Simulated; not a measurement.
Crystal: ZrSiS.

```xyz
6
Lattice="3.5440 0.0000 0.0000 0.0000 3.5440 0.0000 0.0000 0.0000 8.0550" Properties=species:S:1:pos:R:3 pbc="T T T"
Zr    1.7720    0.0000    5.8600
Zr    0.0000    1.7720    2.1950
S     1.7720    0.0000    3.0448
S     0.0000    1.7720    5.0102
Si    1.7720    1.7720    0.0000
Si    0.0000    0.0000    0.0000
```

Base run:

* Program: an electronic-structure code
* Functional: RPBE
* Potentials or basis: built-in PAW
* Cutoff: 420 eV (not typed: the program's choice for these potentials)
* k mesh: 8 × 8 × 4
* Occupations: fermi-dirac, width 0.05 eV
* Spin: no spin polarisation

Its results: band gap on the k mesh none (metal or under the smearing width); pressure 4.4 GPa; largest force 0.349 eV/Å.

Task: The run is repeated on the same cell with these changes: functional from RPBE to revPBE. What comes out?

Result: Band gap on the k mesh none (metal or under the smearing width); pressure 3.7 GPa; largest force 0.340 eV/Å.

Caveats: the PAW data sets come from PBE, with cores solved anew for the run's functional, which leaves a small shift of forces and pressure.

Wall-clock times with 6 atoms in the input: RPBE band structure, 4.4 s; revPBE band structure, 6.3 s. They ran on 2 threads of Intel Xeon 6975P-C (Granite Rapids). The times give a sense of scale, and aren't a controlled comparison. The hosts were shared, so the times are rough. The program was a development build.
